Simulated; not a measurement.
# In2Se3 (P-1): a series of runs

Runs on In2Se3. Level: PBEsol. Tasks: single point.

Everything below comes from runs of the program. Logs are shortened: lines on timing, memory, paths and dates and some standing lists are left out, and cuts for length are marked.

## (1) The structure

The typed cell holds 5 atoms: a = 3.975 Å, b = 3.976 Å, c = 9.864 Å, α = 89.81°, β = 89.90°, γ = 60.03°.

The cell comes from a database or a generator and needn't be the stable form of this composition.

## (2) Single point, PBEsol, 25.39 Å³/atom (volume scaled by 0.94)

Contents of input.yaml:

```yaml
crystal:
  lattice:
    - [3.8942551986, 0.0, 0.0]
    - [1.9455547304, 3.3737251872, 0.0]
    - [0.01610443, 0.0277553655, 9.6627141407]
  atoms:
    - { symbol: In, position: [0.66684806, 0.66583123, 0.1896293] }
    - { symbol: In, position: [0.33315194, 0.33416877, 0.8103707] }
    - { symbol: Se, position: [0.6665612, 0.66881569, 0.67634528] }
    - { symbol: Se, position: [0.3334388, 0.33118431, 0.32365472] }
    - { symbol: Se, position: [0.0, 0.0, 0.0] }
kpoints:
  mp_grid: { grid: [8, 8, 3] }
scf:
  occupations: { method: fermi_dirac, width: 0.05 }
hamiltonian:
  xc: pbesol
  pseudopotentials: { kind: all_electron, lapw: { basis_error: 0.001 } }
output:
  forces: true
  stress: true
  eigenvalues: true
```

Potentials or basis: all-electron LAPW, scalar-relativistic.

Command:

```console
$ dft run input.yaml --threads 4 --pin off --max-ram 12288MiB --backend cpu --events-out ev --progress --plain --runs-dir out
```

The program printed:

```text
Warning: RAYON_NUM_THREADS=4 ignored (pool sized by the plan → 4); use --threads N
LAPW: plane waves up to 8.628 Å⁻¹, error target 1.0e-3 eV per atom; small_component_spin mean_spin; Se in spheres of 1.248 Å, 24 of its electrons in bands, Dirac shells []; In in spheres of 1.347 Å, 21 of its electrons in bands, Dirac shells [] (how accurate: hamiltonian.pseudopotentials.lapw.basis_error, Limitations)
Engine: dft, x86_64-unknown-linux-gnu
Pseudopotentials: kind: all_electron
Pseudopotential: In, LAPW, valence charge 21, lapw/all_electron/scalar/gaussian/In, Koelling and Harmon's equation, gaussian nucleus
Pseudopotential: Se, LAPW, valence charge 24, lapw/all_electron/scalar/gaussian/Se, Koelling and Harmon's equation, gaussian nucleus
Functional definition: PBEsol
  exchange = pbesol_x
  correlation = pbesol_c
Crystal: 5 atoms, lattice volume = 126.950 Å³
Basis set: ecut = 283.6038469339427 eV, 1371 PW (Γ), exchange–correlation at level 2
Bands: 69, of which v1, the nominal top of the filled ones, is band 57 counted from 1 (56 counted from 0)
Symmetry: 2 space group operations
Space group: P-1 (ITA 2), of the structure as read, at distance tolerance 5.0e-5 Å
k-points: 98 of 192
Non-local potential: In, projectors of the file, none
Non-local potential: Se, projectors of the file, none
Initial density: superposition of atomic densities (chi_scale 0.1, normalization cell, long waves kept (reshape's long-wave potential 0.97 eV rms))
Initial wavefunctions: plane waves of lowest kinetic energy (no species holds an atomic orbital)
Functional: x = pbesol(κ = 0.804, μ = 0.12345679012345678), c = pbesol(β = 0.046)
iter 1 solved again at ethr=1.67e-3 eV; its pass at ethr=1.00e-1 eV (dr2=1.91e0 eV) is discarded
[... 14 lines left out ...]
SCF converged after 10 iterations
Free energy (F): -518191.860143 eV
Harris-Foulkes:  -518191.860143 eV  (|F-HF|=8.78e-8)
Internal energy: -518191.856390 eV  (E = F + TS)
E sigma→0 (E₀):  -518191.858267 eV
Entropy (-TS):   -0.003752 eV (-0.750 meV/atom)
Fermi energy:    9.662556 eV
--- Per-component energies (eV) ---
  E_band       = -5918.227615
  E_kinetic    = 538724.650644
  E_xc         = -15612.397070
  E_electrostatic = -1041304.109965  (all electrons and nuclei)
  E_smearing   = -0.003752  (= −TS)
  E_closure    = 0.000000  (closes the sum)
  E_atoms      = -518172.091679  (free atoms, spherical and without spin; not in F)
  Σ components = -518191.860143   (vs F -518191.860143, Δ=0.00e0)
  Basis errors (estimates in eV, not in F): energy 4.4e-4 per atom: plane waves 4.0e-4 (2.3e-4 summed), levels above the bands 4.6e-82, relativity 4.0e-8, radial functions 4.0e-5, core shells 4.2e-7; eigenvalues (radial functions only) 1.1e-6; not estimated: angular momenta, meshes, grids; target (lapw.basis_error) 1.0e-3; muffin-tin radii Se 1.248 Å, In 1.347 Å
--- Forces (eV/Å), atoms counted from 1 ---
  atom   1  In    -0.00342775    -0.00432134    -0.32967398
  atom   2  In     0.00342775     0.00432134     0.32967398
  atom   3  Se    -0.00124581    -0.00180448    -0.56473482
  atom   4  Se     0.00124581     0.00180448     0.56473482
  atom   5  Se     0.00000000     0.00000000     0.00000000
  max |Σ_I F_I| component: 0.00e0 eV/Å
--- Stress (GPa, compression-positive) ---
        3.267392       0.007274      -0.008537
        0.007274       3.265229      -0.011226
       -0.008537      -0.011226       2.762268
  P = ⅓ Tr σ = 3.0983 GPa (30.983 kbar)
--- Band table (eV; the first three rows and the last of 98) ---
  k-point 0: bands = ["-197.1810", "-196.9657", "-196.9657", "-136.8519", "-136.8513", "-136.8345", "-136.6414", "-136.6414", "-136.6413", "-136.6413", "-136.6092", "-136.6092", "-105.1182", "-105.1182", "-63.6695", "-63.6694", "-63.6423", "-63.6423", "-63.6422", "-63.6422", "-37.2897", "-37.2895", "-37.2788", "-37.2785", "-37.2731", "-37.0869", "-37.0869", "-37.0869", "-37.0869", "-37.0607", "-37.0606", "-37.0606", "-37.0605", "-37.0502", "-37.0501", "-4.4705", "-4.4705", "-4.4547", "-4.4544", "-4.4514", "-4.4500", "-4.3351", "-4.3350", "-4.3215", "-4.3214", "-3.9086", "-3.1784", "-2.6777", "4.1702", "5.9424", "8.9483", "8.9539", "9.1802", "9.1887", "9.3747", "9.3987", "9.4018", "10.7014", "12.6408", "12.7100", "14.6525", "14.6585", "15.5020", "15.8791", "15.8874", "17.6820", "18.0579", "18.0605", "18.2637"]
  k-point 1: bands = ["-197.1810", "-196.9657", "-196.9657", "-136.8519", "-136.8513", "-136.8345", "-136.6414", "-136.6414", "-136.6413", "-136.6413", "-136.6092", "-136.6092", "-105.1182", "-105.1182", "-63.6695", "-63.6694", "-63.6423", "-63.6423", "-63.6422", "-63.6422", "-37.2897", "-37.2895", "-37.2788", "-37.2785", "-37.2731", "-37.0869", "-37.0869", "-37.0869", "-37.0869", "-37.0607", "-37.0606", "-37.0606", "-37.0605", "-37.0502", "-37.0501", "-4.4706", "-4.4706", "-4.4546", "-4.4543", "-4.4527", "-4.4487", "-4.3351", "-4.3350", "-4.3215", "-4.3214", "-3.8758", "-3.2857", "-2.5924", "3.9882", "6.4229", "8.5687", "8.9304", "8.9346", "9.2421", "9.2471", "9.3557", "9.3608", "11.5037", "12.4728", "12.6440", "14.6073", "14.6113", "15.5368", "15.9815", "15.9918", "17.4203", "17.7504", "18.1436", "18.1480"]
  k-point 2: bands = ["-197.1810", "-196.9657", "-196.9657", "-136.8519", "-136.8513", "-136.8345", "-136.6414", "-136.6414", "-136.6413", "-136.6413", "-136.6092", "-136.6092", "-105.1182", "-105.1182", "-63.6695", "-63.6694", "-63.6423", "-63.6423", "-63.6423", "-63.6423", "-37.2896", "-37.2895", "-37.2788", "-37.2785", "-37.2730", "-37.0869", "-37.0869", "-37.0868", "-37.0868", "-37.0607", "-37.0606", "-37.0606", "-37.0605", "-37.0501", "-37.0501", "-4.5829", "-4.5567", "-4.4608", "-4.4456", "-4.4049", "-4.4009", "-4.3427", "-4.3332", "-4.3312", "-4.3174", "-3.7793", "-3.0026", "-2.4911", "4.2586", "5.8133", "7.9779", "8.1852", "8.5129", "8.6921", "9.0701", "9.4134", "9.4200", "11.7035", "12.7017", "13.5646", "14.3050", "15.0010", "15.1628", "16.2355", "16.4844", "17.0725", "17.7479", "18.2706", "18.3647"]
  k-point 97: bands = ["-197.1810", "-196.9657", "-196.9657", "-136.8519", "-136.8513", "-136.8345", "-136.6414", "-136.6414", "-136.6413", "-136.6413", "-136.6092", "-136.6092", "-105.1181", "-105.1181", "-63.6694", "-63.6694", "-63.6427", "-63.6427", "-63.6424", "-63.6424", "-37.2896", "-37.2891", "-37.2790", "-37.2786", "-37.2729", "-37.0869", "-37.0868", "-37.0864", "-37.0864", "-37.0607", "-37.0607", "-37.0606", "-37.0606", "-37.0499", "-37.0499", "-4.9616", "-4.8352", "-4.4424", "-4.4157", "-4.4064", "-4.3788", "-4.3163", "-4.2927", "-4.2710", "-4.2656", "-2.6297", "-1.9013", "-1.5634", "3.3626", "4.3218", "5.1280", "7.1786", "7.2552", "7.3223", "8.0260", "9.2411", "9.2575", "10.0099", "12.2371", "13.2320", "14.8588", "15.4099", "15.4438", "15.6715", "17.7895", "17.8123", "18.2448", "20.1808", "20.5373"]
```

Wall time 66 s (4 threads of Intel Xeon Platinum 8488C (Sapphire Rapids), shared host); peak memory 1.5 GiB.

Results:

* Free energy: -518191.8601 eV
* Pressure: 3.1 GPa
* Largest force: 0.565 eV/Å
* Band gap on the k mesh: 0.16 eV, indirect (least direct gap 0.54 eV)

Caveat: spin-orbit coupling is left out, which moves the levels of the heavy elements; an odd mesh through Γ misses points on the zone boundary, where band edges often lie.

## (3) Single point, PBEsol, 25.93 Å³/atom (volume scaled by 0.96)

input.yaml, as its differences from that of step 2:

```diff
@@ -2,5 +2,5 @@
   lattice:
-    - [3.8942551986, 0.0, 0.0]
-    - [1.9455547304, 3.3737251872, 0.0]
-    - [0.01610443, 0.0277553655, 9.6627141407]
+    - [3.9216804346, 0.0, 0.0]
+    - [1.9592562714, 3.3974845981, 0.0]
+    - [0.0162178452, 0.0279508323, 9.7307636654]
   atoms:
```

Potentials or basis: all-electron LAPW, scalar-relativistic.

Command:

```console
$ dft run input.yaml --threads 4 --pin off --max-ram 12288MiB --backend cpu --events-out ev --progress --plain --runs-dir out
```

Run time: 63 s. Hardware: 4 threads of Intel Xeon Platinum 8488C (Sapphire Rapids), shared host; peak memory 1.5 GiB.

The run converged. Its results:

```yaml
Free_energy: -518191.8992 eV
Pressure: 1.6 GPa
Largest_force: 0.364 eV/Å
Band_gap_on_the_k_mesh: 0.16 eV, indirect (least direct gap 0.54 eV)
```

Caveat: spin-orbit coupling is left out, which moves the levels of the heavy elements; an odd mesh through Γ misses points on the zone boundary, where band edges often lie.

## (4) Single point, PBEsol, 26.47 Å³/atom (volume scaled by 0.98)

input.yaml, as its differences from that of step 3:

```diff
@@ -2,5 +2,5 @@
   lattice:
-    - [3.9216804346, 0.0, 0.0]
-    - [1.9592562714, 3.3974845981, 0.0]
-    - [0.0162178452, 0.0279508323, 9.7307636654]
+    - [3.9487273613, 0.0, 0.0]
+    - [1.9727688107, 3.4209162668, 0.0]
+    - [0.016329696, 0.0281436028, 9.797874501]
   atoms:
```

Command:

```console
$ dft run input.yaml --threads 4 --pin off --max-ram 12288MiB --backend cpu --events-out ev --progress --plain --runs-dir out
```

Wall time 65 s (4 threads of Intel Xeon Platinum 8488C (Sapphire Rapids), shared host); peak memory 1.5 GiB.

It converged, with:

- Free energy: -518191.9140 eV
- Pressure: 0.2 GPa
- Largest force: 0.189 eV/Å
- Band gap on the k mesh: 0.17 eV, indirect (least direct gap 0.53 eV)

Caveat: spin-orbit coupling is left out, which moves the levels of the heavy elements; an odd mesh through Γ misses points on the zone boundary, where band edges often lie.

## (5) Single point, PBEsol, 27.01 Å³/atom

input.yaml, as its differences from that of step 4:

```diff
@@ -2,5 +2,5 @@
   lattice:
-    - [3.9487273613, 0.0, 0.0]
-    - [1.9727688107, 3.4209162668, 0.0]
-    - [0.016329696, 0.0281436028, 9.797874501]
+    - [3.9754087609, 0.0, 0.0]
+    - [1.986098734, 3.4440312671, 0.0]
+    - [0.0164400351, 0.028333768, 9.864078364]
   atoms:
```

Command:

```console
$ dft run input.yaml --threads 4 --pin off --max-ram 12288MiB --backend cpu --events-out ev --progress --plain --runs-dir out
```

Run time: 65 s. Hardware: 4 threads of Intel Xeon Platinum 8488C (Sapphire Rapids), shared host; peak memory 1.5 GiB.

It converged, with:

```
Free energy            : -518191.9071 eV
Pressure               : -1.0 GPa
Largest force          : 0.127 eV/Å
Band gap on the k mesh : 0.17 eV, indirect (least direct gap 0.52 eV)
```

Caveat: spin-orbit coupling is left out, which moves the levels of the heavy elements; an odd mesh through Γ misses points on the zone boundary, where band edges often lie.

## (6) Single point, PBEsol, 27.55 Å³/atom (volume scaled by 1.02)

input.yaml, as its differences from that of step 5:

```diff
@@ -2,5 +2,5 @@
   lattice:
-    - [3.9754087609, 0.0, 0.0]
-    - [1.986098734, 3.4440312671, 0.0]
-    - [0.0164400351, 0.028333768, 9.864078364]
+    - [4.0017367385, 0.0, 0.0]
+    - [1.9992520891, 3.4668400859, 0.0]
+    - [0.0165489127, 0.0285214143, 9.9294052901]
   atoms:
```

Potentials or basis: all-electron LAPW, scalar-relativistic.

Command:

```console
$ dft run input.yaml --threads 4 --pin off --max-ram 12288MiB --backend cpu --events-out ev --progress --plain --runs-dir out
```

Wall time 65 s (4 threads of Intel Xeon Platinum 8488C (Sapphire Rapids), shared host); peak memory 1.5 GiB.

It converged, with:

- Free energy: -518191.8810 eV
- Pressure: -2.1 GPa
- Largest force: 0.145 eV/Å
- Band gap on the k mesh: 0.17 eV, indirect (least direct gap 0.51 eV)

Caveat: spin-orbit coupling is left out, which moves the levels of the heavy elements; an odd mesh through Γ misses points on the zone boundary, where band edges often lie.

## (7) Single point, PBEsol, 28.09 Å³/atom (volume scaled by 1.04)

input.yaml, as its differences from that of step 6:

```diff
@@ -2,5 +2,5 @@
   lattice:
-    - [4.0017367385, 0.0, 0.0]
-    - [1.9992520891, 3.4668400859, 0.0]
-    - [0.0165489127, 0.0285214143, 9.9294052901]
+    - [4.0277227701, 0.0, 0.0]
+    - [2.0122346093, 3.4893526653, 0.0]
+    - [0.0166563762, 0.0287066235, 9.9938837545]
   atoms:
```

Command:

```console
$ dft run input.yaml --threads 4 --pin off --max-ram 12288MiB --backend cpu --events-out ev --progress --plain --runs-dir out
```

Run time: 66 s. Hardware: 4 threads of Intel Xeon Platinum 8488C (Sapphire Rapids), shared host; peak memory 1.5 GiB.

It converged, with:

```
Free energy            : -518191.8379 eV
Pressure               : -3.0 GPa
Largest force          : 0.288 eV/Å
Band gap on the k mesh : 0.17 eV, indirect (least direct gap 0.50 eV)
```

Caveat: spin-orbit coupling is left out, which moves the levels of the heavy elements; an odd mesh through Γ misses points on the zone boundary, where band edges often lie.

## (8) Single point, PBEsol, 28.63 Å³/atom (volume scaled by 1.06)

input.yaml, as its differences from that of step 7:

```diff
@@ -2,5 +2,5 @@
   lattice:
-    - [4.0277227701, 0.0, 0.0]
-    - [2.0122346093, 3.4893526653, 0.0]
-    - [0.0166563762, 0.0287066235, 9.9938837545]
+    - [4.053377747, 0.0, 0.0]
+    - [2.0250517358, 3.5115784408, 0.0]
+    - [0.0167624706, 0.0288894732, 10.0575407813]
   atoms:
```

Command:

```console
$ dft run input.yaml --threads 4 --pin off --max-ram 12288MiB --backend cpu --events-out ev --progress --plain --runs-dir out
```

Run time: 65 s. Hardware: 4 threads of Intel Xeon Platinum 8488C (Sapphire Rapids), shared host; peak memory 1.5 GiB.

The run converged. Its results:

```
Free energy            : -518191.7796 eV
Pressure               : -3.9 GPa
Largest force          : 0.419 eV/Å
Band gap on the k mesh : 0.17 eV, indirect (least direct gap 0.49 eV)
```

Caveat: spin-orbit coupling is left out, which moves the levels of the heavy elements; an odd mesh through Γ misses points on the zone boundary, where band edges often lie.
